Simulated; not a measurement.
# PbSe (Clausthalite) (Fm-3m): further runs

The runs below take PbSe (Clausthalite) through band structure, with LDA, PBEsol, RPBE, revPBE.

Program: an electronic-structure code. These are calculated values, not measurements. Logs are shortened: lines on timing, memory, paths and dates and some standing lists are left out, and cuts for length are marked.

**The experiment to reproduce.**

From a printed reference work, monograph, for a bulk crystal of PbSe: band gap 0.15 eV (direct) at 4.2 K; band gap 0.28 eV (direct) at 300 K.

How close the calculation comes is told below.

### Step 1. The structure

Symmetry: Fm-3m, No. 225, cubic system. The conventional cell has a = 6.121 Å, b = 6.121 Å, c = 6.121 Å, α = 90.00°, β = 90.00°, γ = 90.00°. Pb (site symmetry m-3m) is surrounded by 6 Se at 3.06 Å. Around Se (site symmetry m-3m) lie 6 Pb at 3.06 Å.

### Step 2. Band structure, LDA, spin-orbit coupling, no magnetisation

input.yaml reads:

```yaml
crystal:
  lattice:
    - [0.0, 3.06065, 3.06065]
    - [3.06065, 0.0, 3.06065]
    - [3.06065, 3.06065, 0.0]
  atoms:
    - { symbol: Pb, position: [0.0, 0.0, 0.0] }
    - { symbol: Se, position: [0.5, 0.5, 0.5] }
hamiltonian:
  xc: lda
  pseudopotentials: { kind: paw_fr }
magnetization:
  noncollinear: true
  spin_orbit: true
kpoints:
  mp_grid: { grid: [6, 6, 6] }
  band_path:
    path:
      - [[0.0, 0.0, 0.0], [0.5, 0.0, 0.5], [0.5, 0.25, 0.75], [0.375, 0.375, 0.75], [0.0, 0.0, 0.0], [0.5, 0.5, 0.5], [0.625, 0.25, 0.625], [0.5, 0.25, 0.75], [0.5, 0.5, 0.5], [0.375, 0.375, 0.75]]
      - [[0.625, 0.25, 0.625], [0.5, 0.0, 0.5]]
    npoints: 14
scf:
  occupations: { method: fermi_dirac, width: 0.05 }
  n_extra_bands: 6
output:
  forces: true
  stress: true
  eigenvalues: true
  fatbands: false
```

Potentials or basis: built-in PAW.

The run is started by

```console
dft run input.yaml --threads 2 --pin off --max-ram 5632MiB --backend cpu --events-out ev --progress --plain --runs-dir out
```

Standard output:

```text
Warning: RAYON_NUM_THREADS=2 ignored (pool sized by the plan → 2); use --threads N
scf.n_extra_bands = 6 over 30 filled bands (N_el = 30.0): the run solves 36 bands
Engine: dft, aarch64-unknown-linux-gnu
Pseudopotentials: kind: paw_fr
Pseudopotential: Pb, paw_fr, valence charge 14, recommended cutoff 420 eV (normal), Pb.paw#standard-fr
Pseudopotential: Se, paw_fr, valence charge 16, recommended cutoff 420 eV (normal), Se.paw#standard-fr
Functional definition: SPW92
  exchange = slater_x
  correlation = pw_c
non-collinear run that drives no moment, with spin-orbit: no starting moment large enough to seed its density (crystal.atoms[].spin), no starting occupations that ask for one, no magnetisation constraint and no magnetic field, so the semilocal B_xc is pinned to zero
Crystal: 2 atoms, lattice volume = 57.342 Å³
Basis set: ecut = 420 eV, 1139 PW (Γ)
Bands: 36, of which v1, the nominal top of the filled ones, is band 30 counted from 1 (29 counted from 0)
Symmetry: 48 space group operations + 48 with time reversal
Magnetic group: BNS 225.117 (UNI 1619), of the structure as read, at distance tolerance 3.9e-5 Å
k-points: 16 of 216
Projection manifold: j_resolved (fully-relativistic pseudo-atomic orbitals)
Non-local potential: Pb, projectors of the file, l = 0: 2, l = 1: 4, l = 2: 4, l = 3: 4
Non-local potential: Se, projectors of the file, l = 0: 2, l = 1: 4, l = 2: 6, l = 3: 2
PAW form: soft (Blöchl's): semilocal exchange-correlation on the pseudo side does not see the compensation charge
PAW frozen core: Pb, regenerated for the run's functional, and the local potential with it (the file was generated under x = pbe(κ = 0.804, μ = 0.2195149727645171), c = pbe(β = 0.06672455060314922))
PAW frozen core: Se, regenerated for the run's functional, and the local potential with it (the file was generated under x = pbe(κ = 0.804, μ = 0.2195149727645171), c = pbe(β = 0.06672455060314922))
PAW one-centre angular grid: Pb, 590 points (default); XC on 64 Gauss nodes
PAW one-centre angular grid: Se, 590 points (default); XC on 64 Gauss nodes
Initial density: superposition of atomic densities (chi_scale 0.1, normalization cell, long waves kept (reshape's long-wave potential 0.00 eV rms))
Initial wavefunctions: pseudopotential atomic-orbital guess
Functional: x = slater, c = lda
SCF iter   1: F=—  HF=-17023.572904 eV  |F-HF|=—  |Δ(HF+E_count)|=         —  Δρ=1.75e-2  dr2=2.53e-1  dr2_m=0.00e0 (ungated)  ethr=3.10e-3  |M|=0.00e0 ∫|m|=0.00e0 μB  |m|>n=0.0e0 m-floor=0.0e0 τ_xc=0.0e0  β_m=0.30  ⟨swp⟩=10.6  Hψ=1520  notcnv=0
preconditioner: auto → none  [insulator: Δε(μ)=0.110 eV  Ē_g=14.190 eV  σ=0.050 eV  W_gap=0.50  n_scr=14 (ndim 8)  ℏωp=21.9 eV  f_vac=0.000  D(μ)=0.28/eV (n_scr^D=0)  ε∞_Penn≈3.4]
SCF iter   2: F=—  HF=-17023.512773 eV  |F-HF|=—  |Δ(HF+E_count)|=   6.01e-2  Δρ=8.95e-3  dr2=4.15e-2  dr2_m=0.00e0 (ungated)  ethr=8.43e-4  |M|=0.00e0 ∫|m|=0.00e0 μB  |m|>n=0.0e0 m-floor=0.0e0 τ_xc=0.0e0  β_m=0.38  ⟨swp⟩=2.1  Hψ=414  notcnv=0  defer=24
SCF iter   3: F=—  HF=-17023.504927 eV  |F-HF|=—  |Δ(HF+E_count)|=   7.85e-3  Δρ=4.03e-3  dr2=7.56e-3  dr2_m=0.00e0 (ungated)  ethr=1.38e-4  |M|=0.00e0 ∫|m|=0.00e0 μB  |m|>n=0.0e0 m-floor=0.0e0 τ_xc=0.0e0  β_m=0.52  ⟨swp⟩=1.9  Hψ=308  notcnv=0  defer=24
SCF iter   4: F=—  HF=-17023.503842 eV  |F-HF|=—  |Δ(HF+E_count)|=   1.08e-3  Δρ=5.03e-4  dr2=9.45e-5  dr2_m=0.00e0 (ungated)  ethr=2.52e-5  |M|=0.00e0 ∫|m|=0.00e0 μB  |m|>n=0.0e0 m-floor=0.0e0 τ_xc=0.0e0  β_m=0.55  ⟨swp⟩=2.0  Hψ=308  notcnv=0  defer=24
SCF iter   5: F=—  HF=-17023.503857 eV  |F-HF|=—  |Δ(HF+E_count)|=   1.50e-5  Δρ=9.37e-5  dr2=2.52e-6  dr2_m=0.00e0 (ungated)  ethr=3.15e-7  |M|=0.00e0 ∫|m|=0.00e0 μB  |m|>n=0.0e0 m-floor=0.0e0 τ_xc=0.0e0  β_m=0.63  ⟨swp⟩=2.0  Hψ=356  notcnv=0  defer=24
SCF iter   6: F=—  HF=-17023.503858 eV  |F-HF|=—  |Δ(HF+E_count)|=   2.81e-7  Δρ=2.80e-5  dr2=2.20e-7  dr2_m=0.00e0 (ungated)  ethr=8.39e-9  |M|=0.00e0 ∫|m|=0.00e0 μB  |m|>n=0.0e0 m-floor=0.0e0 τ_xc=0.0e0  β_m=0.67  ⟨swp⟩=2.8  Hψ=503  notcnv=0  defer=24
SCF iter   7: F=-17023.503858 eV  HF=-17023.503858 eV  |F-HF|=1.63e-9  |Δ(HF+E_count)|=   4.02e-8  Δρ=2.29e-6  dr2=2.62e-9  dr2_m=0.00e0 (ungated)  ethr=3.33e-10  |M|=0.00e0 ∫|m|=0.00e0 μB  |m|>n=0.0e0 m-floor=0.0e0 τ_xc=0.0e0  ⟨swp⟩=8.7  Hψ=1162  notcnv=0
SCF 1 converged in 7 iterations: F = -17023.503858 eV  dr2 = 2.62e-9
NSCF: frozen V_eff on 142 k-points
SCF converged after 7 iterations
Magnetization: |M| = 0.0000 μB,  M = (+0.0000, +0.0000, +0.0000) μB
Absolute magnetization: 0.0000 μB (∫|m|)
  site 0: m = (+0.0000, +0.0000, +0.0000) μB, |m| = 0.0000 μB  (R = 1.26 Å)
  site 1: m = (+0.0000, +0.0000, +0.0000) μB, |m| = 0.0000 μB  (R = 1.26 Å)
Free energy (F): -17023.503858 eV
Harris-Foulkes:  -17023.503858 eV  (|F-HF|=1.63e-9)
Internal energy: -17023.503133 eV  (E = F + TS)
E sigma→0 (E₀):  -17023.503495 eV
Entropy (-TS):   -0.000725 eV (-0.363 meV/atom)
Fermi energy:    8.493238 eV
--- Per-component energies (eV) ---
  E_band       = -437.399723
  E_kinetic    = 407.554032
  E_local      = -3539.231153  (includes V_loc(G=0)·N_el)
  E_nonlocal   = -234.089806
  E_hartree    = 1641.137395
  E_xc         = -323.055007
  E_vxc        = -232.393558  (∫ρ·V_xc dr)
  E_paw        = -11966.288694  (= ΣΔE_a)
  E_vpaw       = -121.513531  (= ΣTr[D̂ρ^β])
  E_aug_tail   = -0.000518  (compensation charges beyond the density's cutoff)
  E_ewald      = -3011.707258
  E_core_change = 2.177875  (= ΣΔE_core)
  E_smearing   = -0.000725  (= −TS)
  E_closure    = 0.000000  (closes the sum)
  Σ components = -17023.503858   (vs F -17023.503858, Δ=0.00e0)
--- Forces (eV/Å), atoms counted from 1 ---
  atom   1  Pb    -0.00000000     0.00000000     0.00000000
  atom   2  Se     0.00000000    -0.00000000    -0.00000000
  max |Σ_I F_I| component: 1.69e-29 eV/Å
--- Stress (GPa, compression-positive) ---
       -2.736185       0.000000       0.000000
        0.000000      -2.736185       0.000000
        0.000000       0.000000      -2.736185
  P = ⅓ Tr σ = -2.7362 GPa (-27.362 kbar)
--- Band table (eV; the first three rows and the last of 16) ---
  k-point 0: bands = ["-39.4241", "-39.4241", "-39.4241", "-39.4241", "-38.5276", "-38.5276", "-38.5276", "-38.5276", "-38.5263", "-38.5263", "-9.4550", "-9.4550", "-9.4550", "-9.4550", "-6.8724", "-6.8724", "-6.8724", "-6.8724", "-6.8695", "-6.8695", "-5.0232", "-5.0232", "2.2827", "2.2827", "6.2495", "6.2495", "6.9423", "6.9423", "6.9423", "6.9423", "11.5988", "11.5988", "13.9769", "13.9769", "13.9769", "13.9769"]
  k-point 1: bands = ["-39.4241", "-39.4241", "-39.4241", "-39.4241", "-38.5276", "-38.5276", "-38.5276", "-38.5276", "-38.5263", "-38.5263", "-9.4557", "-9.4557", "-9.4523", "-9.4523", "-6.8788", "-6.8788", "-6.8686", "-6.8686", "-6.8641", "-6.8641", "-4.8216", "-4.8216", "1.6423", "1.6423", "6.4458", "6.4458", "7.0008", "7.0008", "7.2807", "7.2807", "10.7241", "10.7241", "12.3513", "12.3513", "12.8185", "12.8185"]
  k-point 2: bands = ["-39.4241", "-39.4241", "-39.4240", "-39.4240", "-38.5276", "-38.5276", "-38.5275", "-38.5275", "-38.5262", "-38.5262", "-9.4572", "-9.4572", "-9.4470", "-9.4470", "-6.8919", "-6.8919", "-6.8609", "-6.8609", "-6.8533", "-6.8533", "-4.3257", "-4.3257", "0.4690", "0.4690", "6.7883", "6.7883", "7.1607", "7.1607", "7.9118", "7.9118", "9.3732", "9.3732", "10.6659", "10.6659", "11.4073", "11.4073"]
  k-point 15: bands = ["-39.4240", "-39.4240", "-39.4240", "-39.4240", "-38.5276", "-38.5276", "-38.5275", "-38.5275", "-38.5262", "-38.5262", "-9.4648", "-9.4648", "-9.4482", "-9.4482", "-6.9605", "-6.9605", "-6.8705", "-6.8705", "-6.8341", "-6.8341", "-3.5750", "-3.5750", "0.7842", "0.7842", "3.9250", "3.9250", "4.7977", "4.7977", "6.9796", "6.9796", "11.2368", "11.2368", "13.0036", "13.0036", "13.9744", "13.9744"]
```

bands.tsv:

```text
[... 161 lines left out ...]
```

Wall time 15 s (2 threads of Arm Neoverse V2, shared host); peak memory 0.56 GiB.

What came out:

* Free energy: -17023.5039 eV
* Pressure: -2.7 GPa
* Band gap on the k mesh: 0.30 eV, direct
* Band gap along the path: 0.30 eV, direct

Levels at the corners of the path, in eV from the valence-band top:
```csv
point,band 28,band 29,band 30,band 31,band 32,band 33
Γ,-1.40,-1.40,-1.40,3.26,3.26,5.63
X,-3.24,-2.74,-2.74,3.98,3.98,4.76
W,-3.89,-0.51,-0.51,1.88,1.88,5.08
K,-2.60,-2.04,-2.04,3.21,3.21,4.34
Γ,-1.40,-1.40,-1.40,3.26,3.26,5.63
L,-1.07,0.00,0.00,0.30,0.30,1.60
U,-2.60,-2.04,-2.04,3.21,3.21,4.34
W,-3.89,-0.51,-0.51,1.88,1.88,5.08
L,-1.07,0.00,0.00,0.30,0.30,1.60
K,-2.60,-2.04,-2.04,3.21,3.21,4.34
U,-2.60,-2.04,-2.04,3.21,3.21,4.34
X,-3.24,-2.74,-2.74,3.98,3.98,4.76
```

Caveat: the PAW data sets come from PBE, with cores solved anew for the run's functional, which leaves a small shift of forces and pressure.

(Continued in part 2 of 2.)
